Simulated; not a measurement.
# Ga2O3 (P1): settings compared

Aim: see how the results for Ga2O3 move with the level of theory and the settings. Levels: LDA, PBEsol+D3(BJ), PBE. Tasks: relaxation of cell and atoms, single point.

All numbers are computed with an electronic-structure code; they aren't measurements. Logs are shortened: lines on timing, memory, paths and dates and some standing lists are left out, and cuts for length are marked.

### 1 The crystal as given

The typed cell holds 10 atoms: a = 5.282 Å, b = 5.069 Å, c = 5.559 Å, α = 62.66°, β = 59.82°, γ = 57.09°.

### 2 Relaxation of cell and atoms, LDA

File input.yaml:

```yaml
crystal:
  lattice:
    - [2.58793443, 1.46547069, 4.365175]
    - [-2.35918559, 1.54185987, 4.21336773]
    - [0.1805294, -3.3803639, 4.40909768]
  atoms:
    - { symbol: Ga, position: [0.32497161, 0.37031145, 0.35198282] }
    - { symbol: Ga, position: [0.14725398, 0.14440322, 0.1397379] }
    - { symbol: Ga, position: [0.64084405, 0.65813649, 0.6333663] }
    - { symbol: Ga, position: [0.84656126, 0.8593385, 0.85637709] }
    - { symbol: O, position: [0.55723111, 0.95958374, 0.24781688] }
    - { symbol: O, position: [0.24925324, 0.55421211, 0.94762607] }
    - { symbol: O, position: [0.95847097, 0.24754537, 0.54997002] }
    - { symbol: O, position: [0.44956687, 0.04089686, 0.75390591] }
    - { symbol: O, position: [0.74628567, 0.43622555, 0.08054474] }
    - { symbol: O, position: [0.07956124, 0.72934671, 0.43867228] }
hamiltonian:
  xc: lda
  pseudopotentials: { kind: paw }
kpoints:
  mp_grid: { grid: [7, 7, 6] }
scf:
  occupations: { method: fermi_dirac, width: 0.05 }
output:
  forces: true
  stress: true
  eigenvalues: true
  write_density: true
  write_potential: true
  elf: true
  volumetric_format: npy
relax:
  f_tol: 0.01
  max_steps: 40
  cell: { stress_tol: 0.05 }
```

Potentials or basis: built-in PAW.

On the command line:

```bash
$ dft run input.yaml --threads 4 --pin off --max-ram 11264MiB --backend cpu --events-out ev --progress --plain --runs-dir out
```

Log:

```text
Warning: RAYON_NUM_THREADS=4 ignored (pool sized by the plan → 4); use --threads N
Engine: dft, aarch64-unknown-linux-gnu
Pseudopotentials: kind: paw
Pseudopotential: Ga, paw, valence charge 13, recommended cutoff 420 eV (normal), Ga.paw
Pseudopotential: O, paw, valence charge 6, recommended cutoff 420 eV (normal), O.paw
Functional definition: SPW92
  exchange = slater_x
  correlation = pw_c
Crystal: 10 atoms, lattice volume = 104.408 Å³
Basis set: ecut = 420 eV, 2045 PW (Γ)
Bands: 54, of which v1, the nominal top of the filled ones, is band 44 counted from 1 (43 counted from 0)
Symmetry: 1 space group operations
Space group: P1 (ITA 1), of the structure as read, at distance tolerance 4.7e-5 Å
k-points: 148 of 294 (time reversal used)
Non-local potential: Ga, projectors of the file, l = 0: 2, l = 1: 2, l = 2: 3, l = 3: 1
Non-local potential: O, projectors of the file, l = 0: 2, l = 1: 2, l = 2: 1
PAW form: soft (Blöchl's): semilocal exchange-correlation on the pseudo side does not see the compensation charge
PAW frozen core: Ga, regenerated for the run's functional, and the local potential with it (the file was generated under x = pbe(κ = 0.804, μ = 0.2195149727645171), c = pbe(β = 0.06672455060314922))
PAW frozen core: O, regenerated for the run's functional, and the local potential with it (the file was generated under x = pbe(κ = 0.804, μ = 0.2195149727645171), c = pbe(β = 0.06672455060314922))
PAW one-centre angular grid: Ga, 590 points (default); XC on 64 Gauss nodes
PAW one-centre angular grid: O, 110 points (default); XC on 64 Gauss nodes
Initial density: superposition of atomic densities (neutral atoms: chi_scale 0, normalization atom), corrected by the library's trained network
Initial wavefunctions: pseudopotential atomic-orbital guess
Functional: x = slater, c = lda
SCF iter   1: F=—  HF=-18161.540239 eV  |F-HF|=—  |Δ(HF+E_count)|=         —  Δρ=1.97e-2  dr2=3.35e-1  ethr=1.77e-3  ⟨swp⟩=6.0  Hψ=28686  notcnv=0  defer=74
preconditioner: auto → Resta (q_TF=auto, 2.652 Å⁻¹)  ε∞=5.0  [insulator: Δε(μ)=1.193 eV  Ē_g=17.035 eV  σ=0.050 eV  W_gap=1.00  n_scr=30 (ndim 8)  ℏωp=34.1 eV  f_vac=0.013  D(μ)=0.00/eV (n_scr^D=0)  ε∞_Penn≈5.0]
SCF iter   2: F=—  HF=-18161.446785 eV  |F-HF|=—  |Δ(HF+E_count)|=   9.35e-2  Δρ=4.33e-3  dr2=6.99e-3  ethr=3.81e-4  ⟨swp⟩=2.0  Hψ=12011  notcnv=0  defer=651
SCF iter   3: F=—  HF=-18161.444885 eV  |F-HF|=—  |Δ(HF+E_count)|=   1.90e-3  Δρ=2.04e-3  dr2=2.28e-3  ethr=7.95e-6  ⟨swp⟩=3.0  Hψ=14148  notcnv=0  defer=651
SCF iter   4: F=—  HF=-18161.444319 eV  |F-HF|=—  |Δ(HF+E_count)|=   5.65e-4  Δρ=6.89e-4  dr2=3.23e-4  ethr=2.59e-6  ⟨swp⟩=3.0  Hψ=14237  notcnv=0  defer=651
SCF iter   5: F=—  HF=-18161.444159 eV  |F-HF|=—  |Δ(HF+E_count)|=   1.60e-4  Δρ=1.31e-4  dr2=1.24e-5  ethr=3.67e-7  ⟨swp⟩=2.0  Hψ=13093  notcnv=0  defer=651
SCF iter   6: F=—  HF=-18161.444164 eV  |F-HF|=—  |Δ(HF+E_count)|=   5.47e-6  Δρ=8.87e-5  dr2=6.44e-6  ethr=1.41e-8  ⟨swp⟩=2.0  Hψ=13113  notcnv=0  defer=651
SCF iter   7: F=—  HF=-18161.444163 eV  |F-HF|=—  |Δ(HF+E_count)|=   1.51e-6  Δρ=1.35e-5  dr2=1.84e-7  ethr=7.32e-9  ⟨swp⟩=2.0  Hψ=13080  notcnv=0  defer=651
SCF iter   8: F=-18161.444163 eV  HF=-18161.444163 eV  |F-HF|=1.83e-8  |Δ(HF+E_count)|=   6.92e-9  Δρ=6.10e-6  dr2=3.78e-8  ethr=1.14e-10  ⟨swp⟩=13.3  Hψ=53524  notcnv=0
SCF 1 converged in 8 iterations: F = -18161.444163 eV  dr2 = 3.78e-8
relax step   1: F+E_penalty+E_count = -18161.44416289 eV  Δ(F+E_penalty+E_count) = +0.000e0 eV  max|allowed force component| = 4.261e0 eV/Å  Δτ_max = 0.0000 Å  P = -13.524 GPa  Ω = 104.408 Å³  (8 SCF iters, dr2 threshold 1.00e-7 eV, accepted)
[... 12 lines left out ...]
relax step   9: F+E_penalty+E_count = -18163.89606217 eV  Δ(F+E_penalty+E_count) = +5.849e-5 eV  max|allowed force component| = 1.391e-4 eV/Å  Δτ_max = 0.0002 Å  P = +0.001 GPa  Ω = 94.111 Å³  energy of the carried Pulay correction = -6.294e-5 eV  (4 SCF iters, dr2 threshold 9.40e-9 eV, accepted)
[... 6 lines left out ...]
relax step  10: F+E_penalty+E_count = -18163.89611568 eV  Δ(F+E_penalty+E_count) = -5.351e-5 eV  max|allowed force component| = 1.336e-4 eV/Å  Δτ_max = 0.0000 Å  P = +0.001 GPa  Ω = 94.111 Å³  stress off target by 4.26e-3 GPa  SCF on the basis re-selected at this cell (its energy is not comparable with the rows above)  (4 SCF iters)
basis re-selected at this cell: Δ(F+E_penalty+E_count) = -5.351e-5 eV, ΔP = +0.000 GPa vs the last step (what re-selecting the basis moved, of the pressure what is left beyond the Pulay correction that the steps carried, after the strain that the cell walked since its last selection, with what the two solves' SCF thresholds leave and, on support functions, any second-order correction that the steps lacked; it is no measure of the basis error at this ecutwfc). This SCF's stress stands 4.26e-3 GPa from its target on what of the cell is left free (relax.cell.stress_tol is 5.00e-2 GPa) and its largest allowed force component is 1.34e-4 eV/Å (relax.f_tol is 1.00e-2 eV/Å): within both
SCF converged after 4 iterations
Free energy (F): -18163.896116 eV
Harris-Foulkes:  -18163.896116 eV  (|F-HF|=3.64e-12)
Internal energy: -18163.896116 eV  (E = F + TS)
E sigma→0 (E₀):  -18163.896116 eV
Fermi energy:    10.816435 eV
--- Per-component energies (eV) ---
  E_band       = 10.178658
  E_kinetic    = 1522.058115
  E_local      = -8425.945287  (includes V_loc(G=0)·N_el)
  E_nonlocal   = 2043.042363
  E_hartree    = 3804.548302
  E_xc         = -706.363552
  E_vxc        = -790.499705  (∫ρ·V_xc dr)
  E_paw        = -8576.427308  (= ΣΔE_a)
  E_vpaw       = -1947.588454  (= ΣTr[D̂ρ^β])
  E_aug_tail   = 0.014877  (compensation charges beyond the density's cutoff)
  E_ewald      = -7832.319075
  E_core_change = 7.495449  (= ΣΔE_core)
  E_smearing   = -0.000000  (= −TS)
  E_closure    = -0.000000  (closes the sum)
  Σ components = -18163.896116   (vs F -18163.896116, Δ=0.00e0)
--- Forces (eV/Å), atoms counted from 1 ---
  atom   1  Ga    -0.00006304     0.00006957    -0.00000966
  atom   2  Ga     0.00006608     0.00013353     0.00002376
  atom   3  Ga     0.00005694    -0.00010782     0.00002899
  atom   4  Ga    -0.00009128    -0.00008654    -0.00004383
  atom   5  O     -0.00008695     0.00006898    -0.00003738
  atom   6  O      0.00006100    -0.00003736     0.00005100
  atom   7  O      0.00001560    -0.00002070     0.00003260
  atom   8  O      0.00008024    -0.00003535    -0.00000604
  atom   9  O     -0.00008983     0.00006829    -0.00004989
  atom  10  O      0.00005246    -0.00005311     0.00000871
  max |Σ_I F_I| component: 1.75e-6 eV/Å
--- Stress (GPa, compression-positive) ---
        0.001295       0.000334      -0.002493
        0.000334      -0.000336       0.000393
       -0.002492       0.000393       0.002159
  P = ⅓ Tr σ = 0.0010 GPa (0.010 kbar)
--- Band table (eV; the first three rows and the last of 148) ---
  k-point 0: bands = ["-9.7910", "-7.6401", "-7.6401", "-7.5709", "-7.5571", "-7.5570", "-3.5491", "-3.5491", "-3.4473", "-3.4473", "-3.3660", "-3.3449", "-3.2910", "-3.2910", "-3.2465", "-3.2465", "-3.1835", "-3.1835", "-3.1005", "-3.1005", "-3.0931", "-3.0907", "-2.8150", "-2.8149", "-2.1234", "-2.1233", "1.7705", "2.4365", "3.7233", "3.7234", "4.7696", "5.1188", "5.4545", "5.4546", "5.7269", "8.1758", "8.1759", "8.6688", "8.6689", "8.8642", "8.9044", "8.9045", "8.9486", "8.9486", "12.2602", "15.9528", "16.0360", "18.1497", "19.4752", "19.4756", "19.6835", "20.0816", "20.3408", "20.3411"]
[... 3 lines left out ...]
--- Relaxed structure (7 steps of the walk, 7 accepted, 3 SCFs on fresh bases) ---
  F+E_penalty+E_count = -18163.89611568 eV   max|allowed force component| = 1.336e-4 eV/Å   (the final SCF, on the basis selected at the relaxed cell)
  cell:  # Å, volume = 94.1109 Å³
    - [2.4752186931003983, 1.4287204459952474, 4.435180091387386]
    - [-2.474689109585757, 1.4287448828142937, 4.435327454924197]
    - [0.0002897297325994419, -2.8580282753451254, 4.435103711804778]
  atoms:
    - { symbol: Ga, position: [0.35576486356814724, 0.3557577832374174, 0.3557630997156689] }
    - { symbol: Ga, position: [0.14423379667216124, 0.14424041764167242, 0.1442399277476693] }
    - { symbol: Ga, position: [0.6442355290709845, 0.6442422881290335, 0.6442366120100331] }
    - { symbol: Ga, position: [0.8557662545306719, 0.8557590357480478, 0.8557610744652266] }
    - { symbol: O, position: [0.552791818027343, 0.947207260117404, 0.2500014943057775] }
    - { symbol: O, position: [0.24999945672843732, 0.5527919332646977, 0.9472085443808962] }
    - { symbol: O, position: [0.9472091661908166, 0.2500002048680421, 0.5527892234151391] }
    - { symbol: O, position: [0.44720812543017663, 0.052792831608756974, 0.7499993691089696] }
    - { symbol: O, position: [0.7500009961902563, 0.44720758888437273, 0.05279138302973474] }
    - { symbol: O, position: [0.052789993591005335, 0.7500006565005555, 0.4472092818208853] }
```

It took 5.7 min on 4 threads of Arm Neoverse V2, shared host; peak memory 0.86 GiB.

Results:

```yaml
Free_energy: -18163.8961 eV
Relaxed_volume: 9.41 Å³/atom
Relaxed_cell: a = 5.276 Å, b = 5.276 Å, c = 5.276 Å, α = 55.95°, β = 55.95°, γ = 55.95°
Space_group_after_relaxing_to_0.05_Å: R-3c (No. 167)
Energy_gained_by_relaxing: 245.2 meV/atom
Ionic_steps: 10
Pressure_after_relaxing: 0.0 GPa
Band_gap_on_the_k_mesh: 3.04 eV, indirect (least direct gap 3.31 eV)
```

The path:
| step | energy change (eV) | largest force (eV/Å) | volume (Å³) |
| --- | --- | --- | --- |
| 1 | 0.0000 | 4.5281 | 104.41 |
| 2 | -1.3772 | 2.9181 | 100.23 |
| 3 | -2.2726 | 1.2622 | 96.23 |
| 4 | -2.4616 | 0.0715 | 94.33 |
| 5 | -2.4650 | 0.0080 | 94.21 |
| 6 | -2.4507 | 0.0073 | 94.21 |
| 7 | -2.4527 | 0.0021 | 94.10 |
| 8 | -2.4520 | 0.0015 | 94.10 |
| 9 | -2.4519 | 0.0002 | 94.11 |
| 10 | -2.4520 | 0.0002 | 94.11 |

Final structure:
```xyz
10
Lattice="2.4752 1.4287 4.4352 -2.4747 1.4287 4.4353 0.0003 -2.8580 4.4351" Properties=species:S:1:pos:R:3 pbc="T T T"
Ga    0.0003   -0.0002    4.7336
Ga    0.0001   -0.0001    1.9192
Ga    0.0005   -0.0004    8.5720
Ga    0.0007   -0.0005   11.3864
O    -0.9757    1.4286    7.7617
O    -0.7489   -1.5602    7.7616
O     1.7260    0.1306    7.7616
O     0.9765   -1.4292    5.5439
O     0.7497    1.5596    5.5440
O    -1.7252   -0.1312    5.5441
```

Caveat: odd divisions of the mesh miss points on the zone boundary, where band edges often lie, so the gap on the mesh can be too wide; the plane-wave basis is chosen anew once the cell has moved, so the energies of steps on either side of that aren't comparable; the pressure holds a Pulay correction of +1.2 GPa for the finite cutoff; the PAW data sets come from PBE, with cores solved anew for the run's functional, which leaves a small shift of forces and pressure. LDA gaps usually lie below the measured ones, often by a third to a half.

### 3 Relaxation of cell and atoms, PBEsol+D3(BJ)

Edit input.yaml of step 2 so:

```diff
@@ -17,4 +17,5 @@
 hamiltonian:
-  xc: lda
+  xc: pbesol
   pseudopotentials: { kind: paw }
+  dispersion: d3bj
 kpoints:
@@ -27,6 +28,2 @@
   eigenvalues: true
-  write_density: true
-  write_potential: true
-  elf: true
-  volumetric_format: npy
 relax:
```

Potentials or basis: built-in PAW.

On the command line:

```bash
$ dft run input.yaml --threads 4 --pin off --max-ram 11264MiB --backend cpu --events-out ev --progress --plain --runs-dir out
```

Run time: 5.5 min. Hardware: 4 threads of Arm Neoverse V2, shared host; peak memory 0.88 GiB.

The run converged. Its results:

| Property | Result |
| --- | --- |
| Free energy | -18343.5952 eV |
| Relaxed volume | 9.57 Å³/atom |
| Relaxed cell | a = 5.304 Å, b = 5.304 Å, c = 5.304 Å, α = 55.99°, β = 55.99°, γ = 55.99° |
| Space group after relaxing (to 0.05 Å) | R-3c (No. 167) |
| Energy gained by relaxing | 227.0 meV/atom |
| Ionic steps | 11 |
| Pressure after relaxing | 0.0 GPa |
| Band gap on the k mesh | 2.85 eV, indirect (least direct gap 3.11 eV) |

Step by step:
```tsv
step	energy change (eV)	largest force (eV/Å)	volume (Å³)
1	0.0000	4.7953	104.41
2	-1.3019	2.9601	100.98
3	-2.1501	1.0401	97.16
4	-2.2691	0.0799	95.85
5	-2.2721	0.0065	95.73
6	-2.2720	0.0007	95.75
7	-2.2686	0.0050	95.75
8	-2.2699	0.0019	95.71
9	-2.2697	0.0019	95.71
10	-2.2696	0.0002	95.72
11	-2.2697	0.0002	95.72
```

Final structure:
```xyz
10
Lattice="2.4901 1.4373 4.4572 -2.4895 1.4373 4.4574 0.0004 -2.8752 4.4571" Properties=species:S:1:pos:R:3 pbc="T T T"
Ga    0.0004   -0.0002    4.7572
Ga    0.0001   -0.0001    1.9286
Ga    0.0007   -0.0004    8.6145
Ga    0.0009   -0.0005   11.4431
O    -0.9815    1.4371    7.8003
O    -0.7532   -1.5697    7.8001
O     1.7366    0.1314    7.8001
O     0.9825   -1.4378    5.5714
O     0.7543    1.5690    5.5716
O    -1.7355   -0.1320    5.5716
```

Levels at points of the mesh, in eV from the valence-band top:
```csv
k point,band 40,band 41,band 42,band 43,band 44,band 45,band 46,band 47,band 48,band 49
"(0.00, 0.00, 0.00)",-0.33,-0.32,-0.32,-0.26,-0.26,2.85,6.72,6.75,8.89,10.16
"(0.00, 0.00, -0.50)",-1.21,-1.01,-1.01,-0.15,-0.15,6.45,6.45,6.74,6.74,9.83
```

Caveat: odd divisions of the mesh miss points on the zone boundary, where band edges often lie, so the gap on the mesh can be too wide; the plane-wave basis is chosen anew once the cell has moved, so the energies of steps on either side of that aren't comparable; the pressure holds a Pulay correction of +0.9 GPa for the finite cutoff; the PAW data sets come from PBE, with cores solved anew for the run's functional, which leaves a small shift of forces and pressure.

### 4 Single point, PBE

Edit input.yaml of step 3 so:

```diff
@@ -17,5 +17,4 @@
 hamiltonian:
-  xc: pbesol
+  xc: pbe
   pseudopotentials: { kind: paw }
-  dispersion: d3bj
 kpoints:
@@ -24,2 +23,4 @@
   occupations: { method: fermi_dirac, width: 0.05 }
+basis:
+  ecutwfc: "250 eV"
 output:
@@ -28,5 +29,5 @@
   eigenvalues: true
-relax:
-  f_tol: 0.01
-  max_steps: 40
-  cell: { stress_tol: 0.05 }
+  write_density: true
+  write_potential: true
+  elf: true
+  volumetric_format: npy
```

On the command line:

```bash
$ dft run input.yaml --threads 4 --pin off --max-ram 11264MiB --backend cpu --events-out ev --progress --plain --runs-dir out
```

Run time: 20 s. Hardware: 4 threads of Arm Neoverse V2, shared host; peak memory 0.58 GiB.

Results (log left out):

* Free energy: -18522.3904 eV
* Pressure: -0.3 GPa
* Largest force: 5.494 eV/Å
* Band gap on the k mesh: 1.30 eV, indirect (least direct gap 1.35 eV)

Forces on the atoms (eV/Å):
```
Ga   4.846  1.719 -0.262
Ga   0.404 -0.591 -0.336
Ga  -0.130 -0.544 -1.176
Ga   0.527 -0.006  0.436
O    0.263 -0.151 -0.796
O   -0.148  0.231 -0.127
O   -0.271 -1.190 -1.213
O   -0.156  0.088  1.042
O   -0.579  0.898 -0.280
O   -4.756 -0.453  2.713
```

Stress tensor (GPa, compression positive):
```
  9.97   3.52 -11.38
  3.52 -23.25   4.26
-11.38   4.26  12.41
```

Levels at points of the mesh, in eV from the valence-band top:
```
            k point  band 42  band 43  band 44  band 45  band 46  band 47
 (0.00, 0.00, 0.00)    -0.53    -0.46    -0.05     1.30     5.27     5.81
(0.00, 0.00, -0.50)    -0.91    -0.44    -0.11     4.71     4.97     5.06
```

Caveat: odd divisions of the mesh miss points on the zone boundary, where band edges often lie, so the gap on the mesh can be too wide; the pressure holds a Pulay correction of +125.5 GPa for the finite cutoff; forces of over 1 eV/Å show positions far from the minimum, so gaps and moduli don't describe the material at rest; the cutoff lies under the one recommended for these potentials. A k mesh can miss the band edges.

### 5 Overview

```tsv
task	level	cell	cutoff (eV)	gap on the mesh (eV)	pressure (GPa)	relaxed volume (Å³/atom)
relaxation of cell and atoms	LDA	relaxed	420	3.04	0.0	9.41
relaxation of cell and atoms	PBEsol+D3(BJ)	relaxed	420	2.85	0.0	9.57
single point	PBE	as given	250	1.30	-0.3	-
```

Alike in all rows: potentials or basis built-in PAW; no spin polarisation; k mesh 7 × 7 × 6; smearing fermi-dirac 0.05 eV.

Caveats: odd divisions of the mesh miss points on the zone boundary, where band edges often lie, so the gap on the mesh can be too wide; the plane-wave basis is chosen anew once the cell has moved, so the energies of steps on either side of that aren't comparable (some runs); the PAW data sets come from PBE, with cores solved anew for the run's functional, which leaves a small shift of forces and pressure (some runs); the pressure holds a Pulay correction of +125.5 GPa for the finite cutoff (some runs); forces of over 1 eV/Å show positions far from the minimum, so gaps and moduli don't describe the material at rest (some runs); the cutoff lies under the one recommended for these potentials (some runs).

Absolute energies hang on the potentials; compare differences alone.
